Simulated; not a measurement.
Theory: DFT PBE, scalar-relativistic, plane waves, PAW. All cells share a 420 eV cutoff and Γ-centred k meshes spaced about 0.3 Å⁻¹ or finer (0.25 for metals, 2π included). No spin polarisation in the final relaxations.

These are static total energies at zero pressure. All come from trial cells, and lower structures may exist.

Question: Which of these relaxed structures of ZrB₂ is the lowest in energy?
1.

Space group I4_1/amd:1 (No. 141). a = 3.336 Å, b = 3.336 Å, c = 11.078 Å, α = 90.00°, β = 90.00°, γ = 90.00°
```json
{"atom": "Zr", "site": "4a", "symmetry": "-4m2", "x": "0.0000", "y": "0.5000", "z": "0.2500"}
{"atom": "B", "site": "8e", "symmetry": "2mm.", "x": "0.5000", "y": "0.0000", "z": "0.3319"}
```

2.

Space group R-3m:H (No. 166). a = 3.157 Å, b = 3.157 Å, c = 23.313 Å, α = 90.00°, β = 90.00°, γ = 120.00°
```json
{"atom": "Zr", "site": "6c", "symmetry": "3m", "x": "0.3333", "y": "0.6667", "z": "0.7423"}
{"atom": "B", "site": "6c", "symmetry": "3m", "x": "0.6667", "y": "0.3333", "z": "0.6675"}
{"atom": "B", "site": "6c", "symmetry": "3m", "x": "0.3333", "y": "0.6667", "z": "0.8434"}
```

3.

Space group P6/mmm (No. 191). a = 3.171 Å, b = 3.171 Å, c = 3.543 Å, α = 90.00°, β = 90.00°, γ = 120.00°
```tsv
atom	site	symmetry	x	y	z
Zr	1b	6/mmm	0.0000	0.0000	0.5000
B	2c	-6m2	0.3333	0.6667	0.0000
```

Answer: 3. It has the AlB2 type, space group P6/mmm (No. 191); the next, 1, with the ThSi2 type, space group I4_1/amd (No. 141), lies 58 meV/atom higher. Counting B atoms around Zr (those within 1.25 times the shortest such distance or 1.15 times the sum of covalent radii, 1.27 where that leaves under three), the lowest and the next both have Zr 12. The lowest holds B–B nets (shortest 1.83 Å); the next holds B–B bonds in all directions (shortest 1.81 Å).

With atoms moved at random, P6/mmm came back. Without a clear test, and held by symmetry: I4_1/amd and R-3m. The P6/mmm cell has the structure into which a cell as deposited in COD relaxes. Some types were kept out of the candidates beforehand, so the set may lack a known form.

Run times: 7 of the runs behind this (PBE cell relaxation; inputs of 3 to 6 atoms) took 12 s to 1.7 min of wall time each (median 22 s), on one thread of Arm Neoverse V2. Launch command: `dft run input.yaml --threads 1 --pin off --max-ram 2560MiB --backend cpu --events-out ev --progress --plain --runs-dir out`. The hosts were shared, and the program was a development build.
